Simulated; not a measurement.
# CuBiSCl2: settings compared

Run with:

```bash
dft run input.yaml --threads 1 --pin off --max-ram 2560MiB --backend cpu --events-out ev --progress --plain --runs-dir out
```

input.yaml:

```yaml
crystal:
  lattice:
    - [3.948976, 0.0, 0.0]
    - [1.974488, -6.360747, 0.0]
    - [0.0, 0.0, -8.553627]
  atoms:
    - { symbol: Bi, position: [0.2997, 0.4006, 0.75] }
    - { symbol: Bi, position: [0.7003, 0.5994, 0.25] }
    - { symbol: Cl, position: [0.35239, 0.29522, 0.43825] }
    - { symbol: Cl, position: [0.64761, 0.70478, 0.93825] }
    - { symbol: Cl, position: [0.64761, 0.70478, 0.56175] }
    - { symbol: Cl, position: [0.35239, 0.29522, 0.06175] }
    - { symbol: Cu, position: [0.0, 0.0, 0.5] }
    - { symbol: Cu, position: [0.0, 0.0, 0.0] }
    - { symbol: S, position: [0.93727, 0.12546, 0.75] }
    - { symbol: S, position: [0.06273, 0.87454, 0.25] }
  symmetry: { tolerance: 0.0003 }
kpoints:
  mp_grid: { grid: [5, 5, 2], shift: [0, 0, 0] }
magnetization:
  spin_polarized: false
scf:
  occupations: { method: fermi_dirac }
hamiltonian:
  pseudopotentials: { kind: paw }
  xc: pbe
  hubbard:
    projectors: atomic
    sites: [{ species: Cu, l: d, u_eff: 1.37 }]
    double_counting: amf
basis:
  ecutwfc: 420
output:
  forces: true
  stress: true
  eigenvalues: true
```

Origin of the cell: a database entry, scaled a little.

The smearing width isn't typed, so it takes its default of 0.1 eV.

Output of this run (shortened):

```
Pseudopotentials: kind: paw
Pseudopotential: Bi, paw, valence charge 15, recommended cutoff 420 eV (normal), Bi.paw
Pseudopotential: Cl, paw, valence charge 7, recommended cutoff 420 eV (normal), Cl.paw
Pseudopotential: Cu, paw, valence charge 19, recommended cutoff 420 eV (normal), Cu.paw
Pseudopotential: S, paw, valence charge 6, recommended cutoff 420 eV (normal), S.paw
Functional definition: PBE
  exchange = pbe_x(kappa = kappa, mu = beta*pi^2/3)
  correlation = pbe_c(beta = beta)
Crystal: 10 atoms, lattice volume = 214.854 Å³
Basis set: ecut = 420 eV, 4235 PW (Γ), exchange–correlation on 54×90×120 points (8 copies of the dense FFT grid, shifted against one another)
Bands: 65, of which v1, the nominal top of the filled ones, is band 54 counted from 1 (53 counted from 0)
Symmetry: 8 space group operations
[… 10 lines left out …]
Initial density: superposition of atomic densities (chi_scale 0.1, normalization cell, long waves of neutral atoms under a Hubbard term (reshape's long-wave potential 0.10 eV rms, cloud 2.53 Å wide))
Functional: x = pbe(κ = 0.804, μ = 0.219515), c = pbe(β = 0.066725)
SCF iter   1: F=—  HF=-44175.256309 eV  Δρ=6.98e-2  dr2=1.66e1
SCF iter   2: F=—  HF=-44172.215861 eV  Δρ=5.81e-2  dr2=3.63e0  defer=48
SCF iter   3: F=—  HF=-44171.538246 eV  Δρ=2.50e-2  dr2=1.81e0  defer=17
SCF iter   4: F=—  HF=-44171.210155 eV  Δρ=8.12e-3  dr2=2.76e-1  defer=28
SCF iter   5: F=—  HF=-44171.193726 eV  Δρ=5.84e-3  dr2=4.34e-2  defer=24
SCF iter   6: F=—  HF=-44171.192772 eV  Δρ=9.98e-4  dr2=4.90e-3  defer=18
SCF iter   7: F=—  HF=-44171.192324 eV  Δρ=8.55e-4  dr2=1.87e-3  defer=18
SCF iter   8: F=—  HF=-44171.192116 eV  Δρ=1.66e-4  dr2=4.80e-5  defer=18
SCF iter   9: F=—  HF=-44171.191908 eV  Δρ=9.58e-5  dr2=1.50e-5  defer=18
SCF iter  10: F=—  HF=-44171.191908 eV  Δρ=1.06e-5  dr2=3.14e-7  defer=18
SCF iter  11: F=-44171.191908 eV  HF=-44171.191908 eV  Δρ=2.64e-6  dr2=1.99e-8
SCF 1 converged in 11 iterations: F = -44171.191908 eV  dr2 = 1.99e-8
SCF converged after 11 iterations
Free energy (F): -44171.191908 eV
Harris-Foulkes:  -44171.191908 eV  (|F-HF|=3.25e-9)
Internal energy: -44171.182885 eV  (E = F + TS)
E sigma→0 (E₀):  -44171.187397 eV
Entropy (-TS):   -0.009023 eV (-0.902 meV/atom)
Fermi energy:    8.832442 eV
--- Per-component energies (eV) ---
  E_band       = -1220.334479
  E_kinetic    = 2063.340300
  E_local      = -15909.103677  (includes V_loc(G=0)·N_el)
  E_nonlocal   = 2105.348849
  E_hartree    = 6609.316366
  E_xc         = -1102.712562
  E_vxc        = -1179.828682  (∫ρ·V_xc dr)
  E_hubbard    = -0.000980  (on-site DFT+U / exact-exchange correction)
  E_vhub       = -0.001960  (the Hubbard potential's part of the band-sum identity)
  E_paw        = -28513.723211  (= ΣΔE_a)
  E_vpaw       = -1518.714125  (= ΣTr[D̂ρ^β])
  E_aug_tail   = 0.000041  (compensation charges beyond the density's cutoff)
  E_ewald      = -9423.648013
  E_smearing   = -0.009023  (= −TS)
  Σ components = -44171.191908   (vs F -44171.191908, Δ=0.00e0)
DFT+U double counting: amf (around mean field; hamiltonian.hubbard.double_counting)
--- Forces (eV/Å), atoms counted from 1 ---
[… 6 lines left out …]
  atom   7  Cu    -0.000000     0.000000     0.000000
  atom   8  Cu    -0.000000     0.000000     0.000000
  atom   9  S      0.000000     0.503664     0.000000
  atom  10  S      0.000000    -0.503664    -0.000000
  max |Σ_I F_I| component: 1.39e-17 eV/Å
--- Stress (GPa, compression-positive) ---
        3.863429       0.000000      -0.000000
        0.000000       3.440266       0.000000
       -0.000000       0.000000       1.866019
  P = ⅓ Tr σ = 3.0566 GPa (30.566 kbar)
Occupation matrices written to <dir>
```

The same input was run again with these changes:

1. `accuracy` default → low
2. `scf.eigensolver.kind` default → davidson; typed moments: none
3. `scf.algorithm` default → density_mixing

```tsv
run	end	SCF iterations	P (GPa)	max force component (eV/Å)	gap on mesh (eV)	moment (μB)	ΔE(σ→0) (meV/atom)
base	converged	11	3.06	0.630	0.68	–	0
1	converged	11	3.06	0.630	0.68	–	0.00
2	converged	12	3.06	0.630	0.68	–	0.00
3	converged	11	3.06	0.630	0.68	–	0.00
```

Energies are compared only where functional, datasets, charge and starting cell are the same.

Caveats of the base run: no spin-orbit coupling, though heavy elements are present.

The base run took 14 s on 1 thread of Intel(R) Xeon(R) 6975P-C (Granite Rapids) (shared host), peak memory 0.71 GiB, from the program's own first density.
